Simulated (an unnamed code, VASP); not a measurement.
**Two plane-wave programs on Mg3Si**

INCAR

```
  PREC = Accurate
  ENCUT = 520
  EDIFF = 1E-7
  ISMEAR = -1
  SIGMA = 0.05
  LREAL = False
  LASPH = True
  NELM = 60
  ALGO = Normal
  ISIF = 2
  LWAVE = False
  LCHARG = False
  GGA = PS
  NBANDS = 13
```

Contents of KPOINTS:

```
regular mesh
0
Gamma
  9 6 5
```

File POSCAR:

```
Mg3Si
1.0
    3.1479618751      0.0000000000      0.0000000000
    0.0000000000      4.9678763432      0.0000000000
    0.0000000000      0.0000000000      5.2307508307
Si Mg
1 3
Direct
    0.5000000000      0.0000000000      0.1643670000
    0.5000000000      0.5000000000      0.8413820000
    0.0000000000      0.5000000000      0.3264760000
    0.0000000000      0.0000000000      0.6677750000
```

The input input.yaml:

```yaml
crystal:
  lattice:
    - [3.1479618751, 0.0, 0.0]
    - [0.0, 4.9678763432, 0.0]
    - [0.0, 0.0, 5.2307508307]
  atoms:
    - { symbol: Si, position: [0.5, 0.0, 0.164367] }
    - { symbol: Mg, position: [0.5, 0.5, 0.841382] }
    - { symbol: Mg, position: [0.0, 0.5, 0.326476] }
    - { symbol: Mg, position: [0.0, 0.0, 0.667775] }
hamiltonian:
  xc: pbesol
  pseudopotentials: { kind: paw }
kpoints:
  mp_grid: { grid: [9, 6, 5] }
scf:
  occupations: { method: fermi_dirac, width: 0.05 }
output:
  forces: true
  stress: true
  eigenvalues: true
  write_density: true
  write_potential: true
  elf: true
  volumetric_format: npy
```

Change from the starting cell: volume scaled by 1.02.

Alike in both runs: task single point; functional PBEsol; k mesh 9 × 6 × 5; occupations fermi-dirac, width 0.05 eV; no spin polarisation.

```csv
,VASP,unnamed code
version,VASP 6.6.1,unnamed code
potentials or method,"VASP PAW PBE potentials, release 64 (Si, Mg)",unnamed-code PAW
plane-wave cutoff (eV),520,420
valence electrons in the cell,10,34
```

The unnamed code gave:

```
gap on the k mesh at the Fermi level (eV)       : none
pressure (GPa)                                  : -2.0
largest component of the traceless stress (GPa) : 0.51
rms of the force components (eV/Å)              : 0.014
```

Problem. Which values does VASP return?

Solution. gap on the k mesh at the Fermi level (eV): none; pressure (GPa): -2.0; largest component of the traceless stress (GPa): 0.51; rms of the force components (eV/Å): 0.013.

Atom by atom the forces differ by 0.000 eV/Å (rms over components). A gap of «none» marks a metal or a gap that the smearing closes. The two sets of potentials don't hold the same shells in valence.

Caveats: the PAW data sets were made with another functional, which shifts forces and pressure a little (VASP); the PAW data sets come from PBE, with cores solved anew for the run's functional, which leaves a small shift of forces and pressure (unnamed code).

How long it took:

|  | VASP | unnamed code |
| --- | --- | --- |
| wall time | not given | 6.2 s |
| run on | 1 core | 1 thread |
| processor | Intel Xeon Platinum 8488C (Sapphire Rapids) | Intel Xeon at 2.3 GHz |
| launch command | `mpirun -np 1 vasp_std > vasp.out` | `dft run input.yaml --threads 1 --pin off --max-ram 3584MiB --backend cpu --events-out ev --progress --plain --runs-dir out` |

Each run was timed once on a shared host, so it is rough. A time includes anything else that the run computed. The unnamed code was a development build. These times show the scale of the cost.
